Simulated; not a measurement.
NbRh under changes of volume

One of the cells (15.249 Å³/atom); the others are scaled copies at fixed shape and fractional positions:

```
Rh Nb
1.0
     4.51000    0.00000    0.00000
     0.00000    2.81300    0.00000
     0.00000    0.00000    4.80800
Rh Nb
2 2
Direct
  0.75000 0.50000 0.32800
  0.25000 0.50000 0.67200
  0.75000 0.00000 0.81800
  0.25000 0.00000 0.18200
```

```yaml
Program: an electronic-structure code
Functional: PBEsol
Potentials_or_basis: all-electron LAPW, scalar-relativistic
Cutoff: 254 eV (chosen from the basis error)
Basis_error_allowed: 0.001 eV/atom
k_mesh: 6 × 9 × 6
Occupations: fermi-dirac, width 0.05 eV
Spin: no spin polarisation
```

```csv
volume (Å³/atom),energy over the lowest point (meV/atom),pressure (GPa),largest force (eV/Å)
14.334,56.93,19.3,0.727
14.639,?,?,?
14.944,7.98,6.9,0.679
15.249,0.00,1.7,0.658
15.554,1.53,-3.1,0.639
15.859,11.59,-7.3,0.621
16.164,29.32,-11.1,0.605
```

Task: What does the run at 14.639 Å³/atom give?

Result: Energy over the lowest point 26.56 meV/atom; pressure 12.8 GPa; largest force 0.702 eV/Å.

Worked out: A Birch-Murnaghan fit of order 3 (a polynomial in V^(-2/3)) to the other rows has its minimum at 15.35 Å³/atom with B0 = V·E''(V) = 242 GPa and B' = 4.4 at fixed shape and positions, which overstates the stiffness. It gives 26.55 meV/atom at 14.639 Å³/atom, against the run's 26.56, and -dE/dV = 12.7 GPa, against 12.8.

Energies are extrapolated to zero smearing.

Run times: 7 timed runs behind this (PBEsol single point; inputs of 4 atoms) took 55 to 60 s of wall time each (median 58 s), on 2 threads of Arm Neoverse V1. Launch command: `dft run input.yaml --threads 2 --pin off --max-ram 8192MiB --backend cpu --events-out ev --progress --plain --runs-dir out`. The hosts were shared, so the times are rough. The program was a development build.
